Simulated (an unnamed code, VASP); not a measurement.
# Cross-check of Si53MoC54 (Mo_Si) between VASP and the unnamed code, part 2 of 2

One calculation is typed for both programs; each brings its own data sets. How far apart do they land? Of the first pair: The structure shown is the start of the unnamed-code relaxation below; VASP solves that cell, so the two are compared at the walk's first step.

VASP 6.6.1 and the unnamed code.

So far: The structure; the unnamed code: relaxation, r2SCAN.

## 3. VASP: single point, r2SCAN, start cell, pair 1

Level of this step: r2SCAN, spin-polarised from a ferromagnetic start; plane waves and PAW (Si, C, Mo_sv) (VASP).

The same cell, functional and mesh now go to VASP, with its own data sets.

Lines of VASP's logs that name or quote its potential files are left out.

INCAR

```
SYSTEM = Si53MoC54
PREC = Accurate
ENCUT = 580
EDIFF = 1E-06
NELM = 200
ISMEAR = 0
SIGMA = 0.01
LREAL = Auto
ALGO = Normal
METAGGA = R2SCAN
LASPH = .TRUE.
NELECT = 441
NBANDS = 296
ISPIN = 2
MAGMOM = 0 0 0 0 -0 0 -0 0 0 0 -0 -0 0 -0 0 0 0.01 -0 0 -0 0 0 0 0 0 0.01 0.01 0 -0 0 -0 0 -0 -0 0.01 -0 -0 0 0 0 0.01 -0 -0 0 0 -0 0.01 -0 0 0.01 0.01 0 0 -0 -0 0 -0 -0 -0 0 0 -0 -0 -0 0 0 -0 0 0 0 0 0 0 0 -0 0 0 -0 -0 0 0 -0.01 -0 0 0 -0 -0 -0.01 -0 0 0 -0 -0 -0 -0 0 -0 -0 0 -0 -0 -0 0 0 0 -0.01 -0 0.48
LMAXMIX = 4
LORBIT = 11
LWAVE = .FALSE.
LCHARG = .FALSE.
ISIF = 2
ISYM = 0
NUPDOWN = 1
GGA_COMPAT = .FALSE.
LMIXTAU = .TRUE.
```

POSCAR

```
Si53MoC54
1.0
    9.2359949282      0.0000000000      0.0000000000
   -4.6179974641      7.9986062370      0.0000000000
    0.0000000000      0.0000000000     15.1078644027
Si C Mo
53 54 1
Direct
    0.1164546626      0.2268166411      0.8342374980
    0.2201696049      0.1066315774      0.3306798941
    0.2160756001      0.1081804722      0.6659048382
[... 1 atom line left out ...]
    0.9984605494      0.9945936831      0.5012238526
[... 2 atom lines left out ...]
    0.2269707055      0.4433833714      0.3325140381
    0.2262929560      0.4463667662      0.6639903386
[... 7 atom lines left out ...]
    0.0014153686      0.6656959778      0.4966665572
[... 8 atom lines left out ...]
    0.5594952605      0.4453610910      0.3304978696
    0.5516608777      0.4463255090      0.6653948389
[... 1 atom line left out ...]
    0.3311674954      0.3368170554      0.5010805497
[... 2 atom lines left out ...]
    0.5508236491      0.7768883498      0.3310201804
    0.5493819725      0.7755123601      0.6666345243
[... 1 atom line left out ...]
    0.3282650922      0.6611499358      0.4990680879
[... 2 atom lines left out ...]
    0.8833090687      0.1107607968      0.3330257584
    0.8936644081      0.1151553124      0.6683811643
[... 1 atom line left out ...]
    0.6651341910      0.9969088365      0.4968459340
[... 2 atom lines left out ...]
    0.8860421390      0.4399146421      0.3307325818
    0.8946497448      0.4452489464      0.6667013108
[... 1 atom line left out ...]
    0.6614333710      0.3336401269      0.5000094519
[... 2 atom lines left out ...]
    0.8941714463      0.7778040093      0.3337438612
    0.8912855407      0.7772476624      0.6693691928
[... 3 atom lines left out ...]
    0.0021750886      0.0060645566      0.3749745066
[... 2 atom lines left out ...]
    0.2214733700      0.1154987472      0.5430518028
[... 5 atom lines left out ...]
    0.2270722370      0.4434775128      0.5417726677
[... 2 atom lines left out ...]
    0.0000021301      0.6612694566      0.3741184624
    0.1120151463      0.8848372817      0.7062236406
[... 1 atom line left out ...]
    0.2165791556      0.7771292667      0.5420406076
[... 3 atom lines left out ...]
    0.4446612933      0.2260307542      0.7055835766
[... 1 atom line left out ...]
    0.5590379827      0.1168419813      0.5427953138
[... 2 atom lines left out ...]
    0.3381839401      0.3338460378      0.3760964388
    0.4471650405      0.5527681785      0.7064317441
    0.5618012069      0.4477858884      0.2079617553
    0.5541508350      0.4389983575      0.5401178342
[... 2 atom lines left out ...]
    0.3274759241      0.6619875817      0.3739296203
    0.4430727500      0.8934826629      0.7079073332
    0.5543968622      0.7815217820      0.2061016645
    0.5529676780      0.7804704739      0.5432994222
[... 2 atom lines left out ...]
    0.6625675102      0.9972226411      0.3768255955
[... 2 atom lines left out ...]
    0.8933360176      0.1104801229      0.5430660338
[... 2 atom lines left out ...]
    0.6707617839      0.3374169099      0.3765356141
    0.7762105854      0.5532473870      0.7110619816
[... 1 atom line left out ...]
    0.8871499582      0.4440246081      0.5446954500
[... 2 atom lines left out ...]
    0.6643958751      0.6673673940      0.3772388240
    0.7725852816      0.8882693796      0.7066055609
    0.8861028208      0.7717553305      0.2071205378
    0.8880281036      0.7719854956      0.5415539736
[... 1 atom line left out ...]
    0.6671979362      0.6719751968      0.4985521315
```

KPOINTS

```
Points of the shifted mesh
1
Reciprocal
 0.2500000000  0.2500000000  0.2500000000 1
```

Potentials, in the order of the species: Si, C and Mo_sv (PBE family, release 64).

The run is started by

```console
export OMP_NUM_THREADS=3
mpirun -np 1 vasp_std
```

Numbers of over 12 decimals in the logs are rounded to 6 here.

What it wrote:

```text
[banner, memory and clock lines left out]
running    1 mpi-ranks, on    1 nodes
[...]
Offloading initialized ...    1 GPUs detected
[...]
|                                                                             |
|               ----> ADVICE to this user running VASP <----                  |
|                                                                             |
|     You enforced a specific xc type in the INCAR file but a different       |
|     [... a line on the potential file left out ...]
|     I HOPE YOU KNOW WHAT YOU ARE DOING!                                     |
|                                                                             |

 LDA part: xc-table for (None), standard interpolation
 POSCAR, INCAR and KPOINTS ok, starting setup
[...]
entering main loop
       N       E                     dE             d eps       ncg     rms          rms(c)
DAV:   1     0.136449924438E+04    0.13645E+04   -0.22508E+05  1216   0.153E+03
DAV:   2    -0.105961807008E+04   -0.24241E+04   -0.23007E+04  1464   0.265E+02
DAV:   3    -0.123006372303E+04   -0.17045E+03   -0.16853E+03  1440   0.658E+01
DAV:   4    -0.123408537287E+04   -0.40216E+01   -0.40033E+01  1440   0.110E+01
DAV:   5    -0.123419262315E+04   -0.10725E+00   -0.10706E+00  1448   0.172E+00BRMIX: very serious problems
 the old and the new charge density differ
 old charge density:   442.00000 new  441.00000
    0.814E+01
DAV:   6    -0.106441638984E+04    0.16978E+03   -0.27263E+02  1384   0.244E+01    0.384E+01
DAV:   7    -0.106609250501E+04   -0.16761E+01   -0.40381E+01  1408   0.117E+01    0.231E+01
DAV:   8    -0.106619739858E+04   -0.10489E+00   -0.37356E+00  1368   0.406E+00    0.114E+01
DAV:   9    -0.106635448472E+04   -0.15709E+00   -0.57584E-01  1368   0.148E+00    0.320E+00
[...]
DAV:  16    -0.106633160942E+04   -0.34394E-05   -0.10434E-05  1416   0.677E-03    0.101E-02
DAV:  17    -0.106633161067E+04   -0.12464E-05   -0.98964E-06   824   0.329E-03    0.752E-03
DAV:  18    -0.106633161078E+04   -0.11121E-06   -0.20275E-06   784   0.206E-03
   1 F= -.10663316E+04 E0= -.10663316E+04  d E =-.191605E-60  mag=     0.9972
```

Parts of OUTCAR (step 3):

```text
  FREE ENERGIE OF THE ION-ELECTRON SYSTEM (eV)
  ---------------------------------------------------
  free  energy   TOTEN  =     -1066.3316107765 eV

  energy  without entropy=    -1066.3316107765  energy(sigma->0) =    -1066.33161078

 magnetization (x)
# of ion       s       p       d       tot
------------------------------------------
    1        0.000  -0.000   0.000   0.000
    2        0.000   0.001   0.000   0.001
    3        0.001   0.000   0.000   0.001
    4        0.000   0.000   0.000   0.000
    5        0.000  -0.001   0.000  -0.001
    6        0.000   0.000   0.000   0.000
    7       -0.000  -0.000   0.000  -0.000
    8        0.000  -0.000   0.000   0.000
    9        0.000   0.000   0.000   0.000
   10        0.000   0.000   0.000   0.000
   11        0.000  -0.000   0.000  -0.000
   12       -0.000  -0.000   0.000  -0.000
   13        0.000   0.000   0.000   0.000
[...]
--------------------------------------------------
tot          0.052   0.070   0.692   0.813
```

The run ends at a pressure of 0.20 GPa, with forces up to 5.0 eV/Å.

## 4. Comparison

Known differences besides the potentials themselves: VASP starts from the moments at which the unnamed code ended; VASP keeps PBE cores, the unnamed code makes them for the functional; fixed occupations in the unnamed code, narrow Gaussian smearing in VASP; the cutoff is 500 eV in the unnamed code and 580 eV in VASP (PREC = Accurate, projectors in real space). Total energies have different zeros and are not compared.

Forces on 7 of the 108 atoms, those with the largest forces and the largest differences (eV/Å; atoms numbered as in POSCAR):

```csv
atom,"unnamed code x, y, z","VASP x, y, z"
Si34,"-2.012, 1.500, -0.567","-1.998, 1.494, -0.564"
Si41,"-0.013, 1.680, 1.918","-0.020, 1.679, 1.909"
Si43,"-0.122, -1.215, 2.081","-0.125, -1.210, 2.069"
C88,"-2.455, 0.790, -0.078","-2.507, 0.821, -0.052"
C103,"0.234, 0.235, -4.919","0.232, 0.230, -5.016"
C106,"2.426, 1.141, 1.417","2.487, 1.180, 1.436"
Mo108,"-0.266, -1.284, 1.870","-0.273, -1.305, 1.908"
```

The forces differ by 9.5 meV/Å r.m.s., which is 1.0 % of the r.m.s. force of 0.922 eV/Å (both taken over all components). Moments aren't recorded for both runs of this pair, so they may hold unlike magnetic states. The cell carries a charge of +1 e against a uniform background, so its pressure also hangs on how the neutralising background is counted, and in a defect's cell a gap may be the spacing between its levels.

## 5. The unnamed code: relaxation, r2SCAN

This run makes the geometry at which the two programs are then compared.

The structure compared here is the end of the unnamed-code relaxation.

This is the run of step 2 again, met here at its other cell.

## 6. VASP: single point, r2SCAN, relaxed atoms in a fixed cell, pair 2

The same cell, functional and mesh now go to VASP, with its own data sets.

INCAR is that of step 3.

POSCAR

```
Si53MoC54
1.0
    9.2359949308     -0.0000000029      0.0000000000
   -4.6179974629      7.9986062407      0.0000000000
    0.0000000000      0.0000000000     15.1078644000
Si C Mo
53 54 1
Direct
    0.1111792500      0.2214880662      0.8333743560
    0.2215808595      0.1110806341      0.3323257700
[... 2 atom lines left out ...]
    0.0015765780      0.0026532215      0.4994772200
[... 2 atom lines left out ...]
    0.2208308155      0.4445229843      0.3322880228
    0.2218295233      0.4439047428      0.6669860695
[... 7 atom lines left out ...]
    0.0015970296      0.6647503690      0.4989542431
[... 5 atom lines left out ...]
    0.3327359885      0.9999643504      0.4994008861
[... 2 atom lines left out ...]
    0.5519176833      0.4408808578      0.3307769557
    0.5552591351      0.4427687519      0.6700229849
[... 1 atom line left out ...]
    0.3300588890      0.3311017493      0.4994963303
[... 2 atom lines left out ...]
    0.5518745229      0.7808720906      0.3304874643
    0.5547056415      0.7779431796      0.6691920280
[... 1 atom line left out ...]
    0.3277249125      0.6656178272      0.4989935445
[... 2 atom lines left out ...]
    0.8881401639      0.1118426476      0.3322786109
    0.8887713844      0.1108415188      0.6669792163
[... 1 atom line left out ...]
    0.6670942346      0.0049845508      0.4990001051
[... 2 atom lines left out ...]
    0.8880518031      0.4445968554      0.3321903481
    0.8889971533      0.4436744889      0.6669602760
[... 1 atom line left out ...]
    0.6679914184      0.3310985923      0.4989855907
[... 2 atom lines left out ...]
    0.8917731166      0.7807420274      0.3307731450
    0.8899498096      0.7774168169      0.6699911161
[... 3 atom lines left out ...]
    0.9991372252      0.0006624022      0.3745732536
[... 2 atom lines left out ...]
    0.2221647448      0.1105242293      0.5424048477
[... 5 atom lines left out ...]
    0.2222436795      0.4442623425      0.5416175399
[... 2 atom lines left out ...]
    0.9985743866      0.6672259688      0.3741049842
    0.1123779194      0.8888688155      0.7092114598
[... 1 atom line left out ...]
    0.2213393640      0.7782135766      0.5419132404
[... 3 atom lines left out ...]
    0.4437503488      0.2202873171      0.7092286953
[... 1 atom line left out ...]
    0.5545120998      0.1113773335      0.5419348366
[... 2 atom lines left out ...]
    0.3320149595      0.3335323209      0.3745970781
    0.4443075391      0.5549442968      0.7084665302
    0.5543644285      0.4435764221      0.2069651185
    0.5546561349      0.4353848561      0.5451955772
[... 2 atom lines left out ...]
    0.3313377561      0.6671955653      0.3741045140
    0.4439383847      0.8887479127      0.7087667625
    0.5545271266      0.7781840473      0.2069104733
    0.5481485162      0.7845886318      0.5430050519
[... 2 atom lines left out ...]
    0.6655090022      0.0013879352      0.3741097563
[... 2 atom lines left out ...]
    0.8884842616      0.1105124568      0.5416141799
[... 2 atom lines left out ...]
    0.6654312406      0.3340992243      0.3741225773
    0.7782113588      0.5544467769      0.7092076314
[... 1 atom line left out ...]
    0.8892931992      0.4434758891      0.5415714431
[... 2 atom lines left out ...]
    0.6648802962      0.6678879742      0.3671764118
    0.7777383348      0.8883400208      0.7084529840
    0.8890544725      0.7782474393      0.2069470479
    0.8972800533      0.7780352357      0.5451214322
[... 1 atom line left out ...]
    0.6645821731      0.6680307763      0.4984960098
```

KPOINTS is that of step 3.

What it wrote:

```text
[banner, memory and clock lines left out]
running    1 mpi-ranks, on    1 nodes
[...]
Offloading initialized ...    1 GPUs detected
[...]
[... a notice as in an earlier step ...]

 LDA part: xc-table for (None), standard interpolation
 POSCAR, INCAR and KPOINTS ok, starting setup
[...]
entering main loop
       N       E                     dE             d eps       ncg     rms          rms(c)
DAV:   1     0.135855470582E+04    0.13586E+04   -0.22503E+05  1216   0.153E+03
DAV:   2    -0.106258134489E+04   -0.24211E+04   -0.22946E+04  1456   0.265E+02
DAV:   3    -0.123409678012E+04   -0.17152E+03   -0.16959E+03  1440   0.658E+01
DAV:   4    -0.123816181932E+04   -0.40650E+01   -0.40464E+01  1440   0.110E+01
DAV:   5    -0.123827012745E+04   -0.10831E+00   -0.10812E+00  1440   0.173E+00BRMIX: very serious problems
 the old and the new charge density differ
 old charge density:   442.00000 new  441.00000
    0.765E+01
DAV:   6    -0.106933773208E+04    0.16893E+03   -0.28911E+02  1384   0.248E+01    0.393E+01
DAV:   7    -0.107172439978E+04   -0.23867E+01   -0.61016E+01  1408   0.169E+01    0.245E+01
DAV:   8    -0.107017382142E+04    0.15506E+01   -0.79200E+00  1344   0.564E+00    0.116E+01
DAV:   9    -0.107048185508E+04   -0.30803E+00   -0.15789E+00  1376   0.246E+00    0.421E+00
[...]
DAV:  16    -0.107037728427E+04   -0.94844E-05   -0.20260E-05  1408   0.756E-03    0.124E-02
DAV:  17    -0.107037728571E+04   -0.14435E-05   -0.47553E-06   896   0.321E-03    0.883E-03
DAV:  18    -0.107037728580E+04   -0.86472E-07   -0.16083E-06   816   0.219E-03
   1 F= -.10703773E+04 E0= -.10703773E+04  d E =-.133769E-23  mag=     0.9982
```

OUTCAR, selected parts (step 6):

```text
  FREE ENERGIE OF THE ION-ELECTRON SYSTEM (eV)
  ---------------------------------------------------
  free  energy   TOTEN  =     -1070.3772857985 eV

  energy  without entropy=    -1070.3772857985  energy(sigma->0) =    -1070.37728580

 magnetization (x)
# of ion       s       p       d       tot
------------------------------------------
    1        0.000  -0.000   0.000  -0.000
    2        0.000   0.000   0.000   0.000
    3        0.001   0.000   0.000   0.001
    4        0.000   0.000   0.000   0.000
    5        0.000  -0.001   0.000  -0.001
    6        0.000   0.000   0.000   0.000
    7       -0.000   0.000   0.000  -0.000
    8        0.000  -0.000   0.000   0.000
    9        0.000   0.000   0.000   0.000
   10        0.000   0.000   0.000   0.000
   11       -0.000  -0.000   0.000  -0.000
   12       -0.000   0.000   0.000   0.000
   13        0.000   0.000   0.000   0.000
[...]
--------------------------------------------------
tot          0.042   0.040   0.771   0.854
```

The run ends at a pressure of -0.89 GPa, with forces up to 0.051 eV/Å.

## 7. Differences

What differs besides the data sets and the points named for the pairs above, as far as they apply: site moments are counted in spheres of each program's own size. Total energies have different zeros and are not compared.

The two programs side by side:

```csv
quantity,unnamed code,VASP,difference
"total moment, fixed by the input (μB)",1.00,1.00,0.00
moment on Mo108 (μB),0.48,0.79,-0.31
```

The largest component of a force difference here is 45 meV/Å. The cell carries a charge of +1 e against a uniform background, so its pressure also hangs on how the neutralising background is counted, and in a defect's cell a gap may be the spacing between its levels.

## 8. What came out

* r.m.s. force difference (single point, r2SCAN, start cell, pair 1): 1.0 % of the r.m.s. force
* difference in moment on Mo108 (single point, r2SCAN, relaxed atoms in a fixed cell, pair 2): -0.31 μB

**Reading.** The r.m.s. force difference is 1.0 % of the r.m.s. force (single point, r2SCAN, start cell, pair 1), within the 3 % picked in this series as the mark of a large difference. How closely two codes agree says nothing of how well the functional describes the real material.

[Lines on the potential files, build, host, timing and source positions are cut from VASP's logs without a mark.]

[Logs are printed without paths, hosts, clocks, repeated set-up lines and the standing remarks that a program may print on its own settings, such as how far it seeks lower states.]

[Hosts, paths, dates, database ids (printed as entryN), source tags and the programs' standing remarks are cut or masked in the printed files.]

[VASP runs that did not converge can be left out without a line of their own.]
